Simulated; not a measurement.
# How settings move the results for MnPd

```
CELL_PARAMETERS angstrom
3.11013 0.00000 0.00000
0.00000 3.11013 0.00000
0.00000 0.00000 3.11013
ATOMIC_POSITIONS crystal
Mn 0.00000 0.00000 0.00000
Pd 0.50000 0.50000 0.50000
```

Atom numbers follow the list: Mn1, Pd2.

The cell is the one relaxed in the Materials Project (mp-1902), not relaxed further here; entries there can be hypothetical.

The magnetic state is the one reached from the start moments; no search over orders was made, so it needn't be the ground state.

Method: DFT, r2SCAN, all-electron LAPW, scalar-relativistic.

The runs use a Γ-centred 11×11×11 k mesh, Fermi–Dirac smearing of 0.05 eV, basis error target 0.25 meV/atom, spin-polarised from start moments Mn1 4 μB. One setting is then changed at a time.

```tsv
LAPW cutoff (eV)	free energy less the base's (meV/atom)	P (GPa)	moment (μB)
306 (base)	0.0	0.39	4.611
90	360	4.96	4.619
150	22.7	0.62	4.612
260	0.4	0.39	4.611
400	-0.1	0.39	4.611
```

Time and hardware: 5 timed runs behind this (inputs of 2 atoms) took 57 s to 1.8 min of wall time each (median 64 s), on one thread (processor not recorded). The program was a development build.
